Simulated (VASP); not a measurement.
# Settings for AgBr: band structure

AgBr, Fm-3m (no. 225), 2 atoms in the cell. PBEsol; PAW potentials Ag, Br (PBE set). VASP 6.6.1.

Wanted: band energies at the path's corners within 0.1 eV; smallest gap over path and mesh within 0.05 eV.

What the run is for: bands; Route: KPOINTS_OPT.

Caution: the series after EDIFF ran at its loose choice, so their scatter is partly unfinished convergence.

Band energies at the path's corners: the two highest filled and two next bands alone, counted from the valence top.

POSCAR:
```
AgBr
1.0
    0.0000000000      2.8701500000      2.8701500000
    2.8701500000      0.0000000000      2.8701500000
    2.8701500000      2.8701500000      0.0000000000
Ag Br
1 1
Direct
    0.0000000000      0.0000000000      0.0000000000
    0.5000000000      0.5000000000      0.5000000000
```

The series start from Plane-wave cutoff (eV): 290; k-point mesh: 5 × 5 × 5; Electronic threshold (eV): 1e-6; Precision mode (PREC): Accurate; Bands in all (NBANDS): 21; Aspherical gradient terms in the spheres (LASPH): yes; Highest l that the mixer handles (LMAXMIX): 4. Each series keeps the choices made before it, and each single choice may use up half of a tolerance.

## Plane-wave cutoff (eV)

| Plane-wave cutoff (eV) | Band energies at the path's corners, largest deviation (eV) | Smallest gap over path and mesh (eV) | Time (s) |
|---|---|---|---|
| 200 | 0.11 | 0.538 | 18 |
| 250 | 0.02 | 0.495 | 20 |
| 290 | 0.01 | 0.489 | 20 |
| 320 | 0.01 | 0.493 | 21 |
| 400 | 0.00 | 0.500 | 42 |
| 500 (reference) | 0.00 | 0.501 | 59 |

Chosen: 250, the loosest value from which every tighter one stays within half of the tolerance.

## k-point mesh

| k-point mesh | Band energies at the path's corners, largest deviation (eV) | Smallest gap over path and mesh (eV) |
|---|---|---|
| 2 × 2 × 2 | 0.25 | 0.359 |
| 3 × 3 × 3 | 0.05 | 0.477 |
| 4 × 4 × 4 | 0.01 | 0.489 |
| 5 × 5 × 5 | 0.00 | 0.495 |
| 7 × 7 × 7 | 0.00 | 0.497 |
| 8 × 8 × 8 (reference) | 0.00 | 0.497 |

Chosen: 4 × 4 × 4.

## Electronic threshold (eV)

| Electronic threshold (eV) | Band energies at the path's corners, largest deviation (eV) | Smallest gap over path and mesh (eV) |
|---|---|---|
| 0.001 | 0.01 | 0.476 |
| 0.0001 | 0.00 | 0.487 |
| 1e-5 | 0.00 | 0.488 |
| 1e-6 | 0.00 | 0.489 |
| 1e-7 (reference) | 0.00 | 0.489 |

Chosen: 0.001.

## Precision mode (PREC)

| Precision mode (PREC) | Band energies at the path's corners, largest deviation (eV) | Smallest gap over path and mesh (eV) |
|---|---|---|
| SingleN | 0.02 | 0.482 |
| Normal | 0.00 | 0.476 |
| Accurate (reference) | 0.00 | 0.476 |

Chosen: SingleN.

## Bands in all (NBANDS)

| Bands in all (NBANDS) | Band energies at the path's corners, largest deviation (eV) | Smallest gap over path and mesh (eV) | Time (s) |
|---|---|---|---|
| 11 | 0.01 | 0.481 | 3.4 |
| 12 | 0.01 | 0.481 | 3.5 |
| 13 | 0.00 | 0.481 | 3.7 |
| 15 | 0.00 | 0.481 | 4.0 |
| 21 | 0.00 | 0.482 | 4.8 |
| 31 (reference) | 0.00 | 0.482 | 6.4 |

Chosen: 11.

## Aspherical gradient terms in the spheres (LASPH)

| Aspherical gradient terms in the spheres (LASPH) | Band energies at the path's corners, largest deviation (eV) | Smallest gap over path and mesh (eV) | Time (s) |
|---|---|---|---|
| yes | 0.00 | 0.481 | 3.4 |
| no | 0.00 | 0.481 | 2.4 |

Chosen: yes; no other choice that stays within half of the tolerance saves 30 % of the time.

## Highest l that the mixer handles (LMAXMIX)

| Highest l that the mixer handles (LMAXMIX) | Band energies at the path's corners, largest deviation (eV) | Smallest gap over path and mesh (eV) | Time (s) |
|---|---|---|---|
| 4 | 0.00 | 0.481 | 3.4 |
| 2 | 0.00 | 0.481 | 3.5 |
| 6 | 0.00 | 0.481 | 3.6 |

Chosen: 4.

## All choices together

| Input | Band energies at the path's corners, largest deviation (eV) | Smallest gap over path and mesh (eV) |
|---|---|---|
| the program's defaults (naive) | 0.02 | 0.484 |
| chosen settings | 0.04 | 0.481 |
| reference settings throughout | 0.00 | 0.503 |

The tolerance is met.

## The input

INCAR:
```
SYSTEM = AgBr
GGA = PS
ISMEAR = 0
SIGMA = 0.03
LWAVE = .False.
LCHARG = .False.
NBANDS = 11
PREC = SingleN
LASPH = .True.
LREAL = .False.
ALGO = Normal
EDIFF = 0.001
NELM = 120
GGA_COMPAT = .False.
ENCUT = 250
EFERMI = MIDGAP
LMAXMIX = 4
```

KPOINTS:
```
Automatic mesh
0
Gamma
  4 4 4
  0 0 0
```

KPOINTS_OPT:
```
path GXWKGLUWLK,UX
5
line-mode
reciprocal
 0.0000000000  0.0000000000  0.0000000000  G
 0.5000000000  0.0000000000  0.5000000000  X

 0.5000000000  0.0000000000  0.5000000000  X
 0.5000000000  0.2500000000  0.7500000000  W

 0.5000000000  0.2500000000  0.7500000000  W
 0.3750000000  0.3750000000  0.7500000000  K

 0.3750000000  0.3750000000  0.7500000000  K
 0.0000000000  0.0000000000  0.0000000000  G

 0.0000000000  0.0000000000  0.0000000000  G
 0.5000000000  0.5000000000  0.5000000000  L

 0.5000000000  0.5000000000  0.5000000000  L
 0.6250000000  0.2500000000  0.6250000000  U

 0.6250000000  0.2500000000  0.6250000000  U
 0.5000000000  0.2500000000  0.7500000000  W

 0.5000000000  0.2500000000  0.7500000000  W
 0.5000000000  0.5000000000  0.5000000000  L

 0.5000000000  0.5000000000  0.5000000000  L
 0.3750000000  0.3750000000  0.7500000000  K

 0.6250000000  0.2500000000  0.6250000000  U
 0.5000000000  0.0000000000  0.5000000000  X
```

Commands:
```
cat potpaw_PBE.64/Ag/POTCAR potpaw_PBE.64/Br/POTCAR > POTCAR
mpirun -np 1 vasp_std > vasp.out
```

The naive input happens to agree within the tolerance here, in 7.4 s.

Limits: PBEsol gaps are mostly well below measured ones; 5 points a segment give these numbers, but are too few to draw the bands.

The chosen input took VASP 6.6.1 3.4 s on 1 core (Intel Xeon Platinum 8488C (Sapphire Rapids)), a shared host.

## An input that fails: too few bands

VASP's message: The number of bands is not sufficient to hold all electrons. I am sorry, but this calculation does not make sense. If you want to calculate only selected states, you need to set either EFERMI or EREF. EREF specifies around which energy states are supposed to be calculated. I found NBANDS = 8, NELECT = ….

Changes against the starting input:
```
- NBANDS = 21
- NELM = 120
+ NBANDS = 8
+ NELM = 59
```
